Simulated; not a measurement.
# Compressing Cu3Pt: a fit and a missing row

Cu3Pt, Pm-3m, a = 3.727 Å. The structure is a COD entry; whether it is the stable form wasn't checked. The program: PBE, PAW, 420 eV, Γ-centred 12×12×12 mesh on 4 atoms, Gaussian smearing 0.10 eV; no spin polarisation. Symmetry fixes shape and atoms, so the cell is only scaled; pressure is positive in compression.

| V (Å³/atom) | P (GPa) |
| --- | --- |
| 11.390 | 30.00 |
| 11.778 | ? |
| 12.167 | 12.27 |
| 12.555 | 5.57 |
| 12.943 | 0.00 |
| 13.332 | -4.63 |
| 13.720 | -8.46 |
| 14.238 | -12.54 |

Question: Take V0 = 12.943 Å³/atom, fit the third-order Birch–Murnaghan form to the other rows, and predict the missing pressure.

Answer: With the Eulerian strain f = ½[(V0/V)^(2/3) − 1] and y = P/[3f(1 + 2f)^(5/2)], the form is the line y = B0 + 1.5 B0 (B0′ − 4) f. Rows (f, y): 0.04447, 181.7; 0.02104, 175.4; 0.01025, 172.2; -0.00977, 166.0; -0.01906, 163.1; -0.03080, 159.1. Means f = 0.002688, y = 169.58; Σ(Δf)² = 0.003889, ΣΔfΔy = 1.169; the slope is their ratio. y = 168.8 + 300.7 f GPa, so B0 = 168.8 GPa and B0′ = 4 + 2 × (300.7)/(3 × 168.8) = 5.19. At V = 11.778, f = 0.03245, y = 178.56 and P = 20.34 GPa. The run gave 20.32 GPa, so the fit is 0.02 GPa too high, within the rms miss on the fitted rows (0.03 GPa).

Spin–orbit coupling is left out, which can shift energies with elements as heavy as these.

Wall-clock times with 4 atoms in the input, where recorded: PBE single point (7 runs), 7.3 to 12 s each on one thread (processor not recorded); PBE cell relaxation, 21 s on 2 threads of Arm Neoverse V2. Each time covers all that its run computed. Some hosts were shared, so the times are rough. The program was a development build.
